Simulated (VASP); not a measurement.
A run of VASP 6.6.1 is set up as follows.

File INCAR:

```
ALGO     = Normal         # electronic algorithm
EDIFF    = 1E-7           # SCF threshold, eV
ENCUT    = 520            # plane-wave cutoff, eV
GGA      = PE             # functional
ISIF     = 2              # what is computed and relaxed
ISMEAR   = 0              # smearing method
ISPIN    = 2              # spin polarisation
LASPH    = T              # aspherical terms in the spheres
LCHARG   = F              # write CHGCAR
LMAXMIX  = 6              # l up to which the mixer works
LORBIT   = 11             # projections on sites
LREAL    = F              # projectors in reciprocal space
LWAVE    = F              # write WAVECAR
MAGMOM   = 7 0            # initial moments
NELM     = 150            # most SCF steps
PREC     = Accurate       # precision mode
SIGMA    = 0.011          # smearing width, eV
```

Contents of KPOINTS:

```
k-points
0
Gamma
  8 8 8
```

POSCAR

```
EuS
1.0
    0.0000000000      2.9785000000      2.9785000000
    2.9785000000      0.0000000000      2.9785000000
    2.9785000000      2.9785000000      0.0000000000
Eu S
1 1
Direct
    0.0000000000      0.0000000000      0.0000000000
    0.5000000000      0.5000000000      0.5000000000
```

Potentials or basis: VASP PAW PBE potentials, release 64 (Eu, S).

The run is started by

```console
$ cat potpaw_PBE.64/Eu/POTCAR potpaw_PBE.64/S/POTCAR > POTCAR
$ mpirun -np 1 vasp_std > vasp.out
```

Task: What does it give for the band gap on the k mesh?

Result: None (metal or under the smearing width).

Task: What does it give for the net moment?

Result: 6.99 μB per cell.

Caveat: spin-orbit coupling is left out, which moves the levels of the heavy elements; a cell with one magnetic atom can't hold antiferromagnetic order, which such compounds often take; without U or exact exchange the f levels are misplaced, which can close gaps and shift moments and volumes. The state reached can hang on the start; a lower one may exist.

**What was measured.**

“Crystal-field mediated electronic transitions of EuS up to 35 GPa”, 2022, pmc:8786971 reports, for a powder of EuS at 300 K: band gap 1.72 eV (optical).

A measured gap of EuS is 1.72 eV (optical; 300 K; powder; “Crystal-field mediated electronic transitions of EuS up to 35 GPa”, 2022, pmc:8786971); the calculated 0.00 eV misses it by -1.72 eV. So large a miss can be the level of theory's own, or it may mean another phase, state or a wrong row. Spin-orbit coupling on Eu is left out. The value is that of PBE on a finite k mesh, which can miss the band edges, without temperature or zero-point motion. Semilocal functionals fall short of measured gaps as a rule. The run's magnetic order (collinear spin, ferromagnetic start) needn't be the measured crystal's.

Run time: the PBE single point behind this (2 atoms in its input) took 56 s of wall time on one MPI rank of AMD EPYC 9R45 (Zen 5). The host was shared with other jobs, which can slow a run.
